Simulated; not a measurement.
## KAuF4: what a change does to the field gradients

Base: a COD entry, its atoms then relaxed with PBE in this cell.

```
K Au F
1.0
    -2.99500    2.99500    5.69000
     2.99500   -2.99500    5.69000
     2.99500    2.99500   -5.69000
K Au F
2 2 8
Direct
  0.25000 0.25000 0.00000
  0.75000 0.75000 0.00000
  0.50000 0.00000 0.50000
  0.00000 0.50000 0.50000
  0.78375 0.28375 0.82766
  0.28375 0.45610 0.50000
  0.45610 0.95610 0.17234
  0.95610 0.78375 0.50000
  0.71625 0.54390 0.50000
  0.21625 0.71625 0.17234
  0.04390 0.21625 0.50000
  0.54390 0.04390 0.82766
```

Atoms are numbered from 1 in the order listed; like atoms form one site, named after its first atom.

Computed with an electronic-structure code: DFT, PBE, plane waves and PAW, scalar-relativistic, 420 eV cutoff, Γ-centred 5×5×5 k-points, Fermi–Dirac smearing 0.02 eV.

Problem. Variant: atom 3 (Au) moved by 0.15 Å along (0.000, 0.150, 0.000) Å. What happens to the gradients (10²¹ V/m²)?

Solution. 

```json
{"site": "K", "atoms": "1, 2", "V_zz base": "0.20", "η base": "0.00", "V_zz variant": "0.38", "η variant": "0.50"}
{"site": "Au3", "atoms": "3", "V_zz base": "-29.1", "η base": "0.03", "V_zz variant": "-29.3", "η variant": "0.02"}
{"site": "Au4", "atoms": "4", "V_zz base": "-29.1", "η base": "0.03", "V_zz variant": "-29.0", "η variant": "0.03"}
{"site": "F5", "atoms": "5, 12", "V_zz base": "22.7", "η base": "0.05", "V_zz variant": "23.5", "η variant": "0.05"}
{"site": "F6", "atoms": "6, 11", "V_zz base": "22.7", "η base": "0.05", "V_zz variant": "23.0", "η variant": "0.05"}
{"site": "F7", "atoms": "7, 10", "V_zz base": "22.7", "η base": "0.05", "V_zz variant": "21.9", "η variant": "0.04"}
{"site": "F8", "atoms": "8, 9", "V_zz base": "22.7", "η base": "0.05", "V_zz variant": "22.5", "η variant": "0.04"}
```

The largest change of V_zz is on F7, from 22.7 to 21.9. The whole tensor moves most on F5, by 4.29 along its most changed direction. In per cent, |V_zz| changes by 0 to +1 on Au, -4 to +3 on F (all sites that start above 0.5). Where |V_zz| stays above 0.1, η moves most on K, from 0.00 to 0.50. The number of symmetry-distinct sites goes from 3 to 7.

Spin–orbit coupling is left out, which by the program's warning shifts gradients at and beside heavy atoms such as Au by some per cent, and by up to a factor of two.
For the variant: The atoms aren't relaxed after the move (largest force 4.8 eV/Å).

Run times: of two timed runs behind this (inputs of 12 atoms), the shorter needed 42 s of wall time and the longer 70 s, on one thread of Arm Neoverse V1. Launch command: `dft run input.yaml --threads 1 --pin off --max-ram 3072MiB --backend cpu --events-out ev --progress --plain --runs-dir out`. The hosts were shared, and the program was a development build.
